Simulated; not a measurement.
CaMn2As2:

```
As Mn Ca
1.0
     4.00034    0.00000    0.00000
    -2.00017    3.46439    0.00000
     0.00000    0.00000    6.99554
As Mn Ca
2 2 1
Direct
  0.33333 0.66667 0.27090
  0.66667 0.33333 0.72910
  0.66667 0.33333 0.38413
  0.33333 0.66667 0.61587
  0.00000 0.00000 0.00000
```

The cell is a database's computed one.

Base run:

| Property | Result |
| --- | --- |
| Program | unnamed code |
| Functional | PBE |
| Potentials or basis | built-in PAW |
| Cutoff | 420 eV (not typed: the program's choice for these potentials) |
| k mesh | 8 × 8 × 4 |
| Occupations | fermi-dirac, width 0.05 eV |
| Spin | collinear spin, random start |
| Starting moments | [0.0, 0.0, -2.21, -2.72, 0.0] μB |

Its results: band gap on the k mesh none (metal or under the smearing width); pressure 4.3 GPa; largest force 0.332 eV/Å.

Task: After a change of settings the same cell gave: band gap on the k mesh none (metal or under the smearing width); pressure -7.2 GPa; largest force 1.055 eV/Å. Which change was it?
A. spin from collinear spin, random start to no spin polarisation
B. spin from collinear spin, random start to collinear spin, ferrimagnetic start; moments at the start from [0.0, 0.0, -2.21, -2.72, 0.0] to [0.0, 0.0, 4.0, -2.0, 0.0]
C. spin from collinear spin, random start to collinear spin, antiferromagnetic start; moments at the start from [0.0, 0.0, -2.21, -2.72, 0.0] to [0.0, 0.0, 4.0, -4.0, 0.0]

Result: A.

Caveats: the starting moments weren't kept (some runs); forces of over 1 eV/Å show positions far from the minimum, so gaps and moduli don't describe the material at rest (some runs).

Timing: 4 timed runs behind this (PBE single point; inputs of 5 atoms) took 4.7 to 58 s of wall time each, on 2 threads of Arm Neoverse V1. Launch command: `dft run input.yaml --threads 2 --pin off --max-ram 5632MiB --backend cpu --events-out ev --progress --plain --runs-dir out`. The hosts were shared with other jobs. The program was a development build.
